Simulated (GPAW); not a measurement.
HgF2:

```
Hg F
1.0
     0.00000    2.77000    2.77000
     2.77000    0.00000    2.77000
     2.77000    2.77000    0.00000
Hg F
1 2
Direct
  0.00000 0.00000 0.00000
  0.75000 0.75000 0.75000
  0.25000 0.25000 0.25000
```

| Item | Value |
| --- | --- |
| Program | GPAW 26.7.0 |
| Task | single point |
| Functional | PBE |
| Potentials or basis | GPAW PAW data sets (gpaw-data 1.2.1) |
| Cutoff | 800 eV |
| Basis | pw |
| k mesh | 8 × 8 × 8 |
| Occupations | fermi-dirac, width 0.05 eV |
| Spin | no spin polarisation |

On this cell: pressure 4.5 GPa; largest force zero by symmetry; band gap on the k mesh 1.10 eV, direct.

The same run follows on a disturbed copy (atoms moved at random, drawn with an rms of 0.05 Å):

```
Hg F
1.0
     0.00000    2.77000    2.77000
     2.77000    0.00000    2.77000
     2.77000    2.77000    0.00000
Hg F
1 2
Direct
  0.98158 0.00135 0.00099
  0.75541 0.74849 0.74728
  0.25598 0.25760 0.24330
```

Task: What changes?

Result: The energy moves by +6.7 meV/atom; pressure 4.9 GPa; largest force 0.436 eV/Å; band gap on the k mesh 1.07 eV, direct.

Forces on the atoms (eV/Å):
```
Hg  -0.066  0.252  0.349
F    0.023 -0.138 -0.106
F    0.042 -0.114 -0.243
```

Stress tensor (GPa, compression positive):
```
 5.04 -0.19 -0.03
-0.19  4.92  0.23
-0.03  0.23  4.82
```

Caveats: spin-orbit coupling is left out, which moves the levels of the heavy elements.

Run times: of two timed runs behind this (PBE single point; inputs of 3 atoms), the shorter took 38 s of wall time and the longer 5.4 min, on one thread of Arm Neoverse V1. The hosts were shared with other jobs, which can slow a run.
